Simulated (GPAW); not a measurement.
# CoO: equation of state with PBEsol+D4

CoO:

```xyz
2
Lattice="0.0000 2.1315 2.1315 2.1315 0.0000 2.1315 2.1315 2.1315 0.0000" Properties=species:S:1:pos:R:3 pbc="T T T"
Co    0.0000    0.0000    0.0000
O     2.1315    2.1315    2.1315
```

```yaml
Program: GPAW 26.7.0
Task: equation of state
Functional: PBEsol
Dispersion: D4
Potentials_or_basis: PAW data sets generated in the run's folder for this functional
Cutoff: 800 eV
Basis: pw
k_mesh: 9 × 9 × 9
Occupations: fermi-dirac, width 0.05 eV
Spin: collinear spin, ferromagnetic start
Starting_moments: "[2.0, 0.0] μB"
Maxiter: 150
Eos_scales: "[0.94, 0.96, 0.98, 1.0, 1.02, 1.04, 1.06]"
```

```
Equilibrium volume : 9.00 Å³/atom (rough: see the caveat)
Bulk modulus       : 167 GPa (rough)
```

Energy against volume, from the lowest point:
| volume (Å³/atom) | energy (meV/atom) |
| --- | --- |
| 9.103 | 0.00 |
| 9.297 | 4.26 |
| 9.490 | 12.69 |
| 9.684 | 24.80 |
| 9.878 | 40.57 |
| 10.071 | 59.73 |
| 10.265 | 82.14 |

Run time: 3.6 min on 1 thread of Arm Neoverse V1, with other jobs on the host, peak memory 0.24 GiB.

Caveat: the fit is doubtful: noisy points or a state that changes with volume; the minimum lies near or beyond the end of the volumes run.
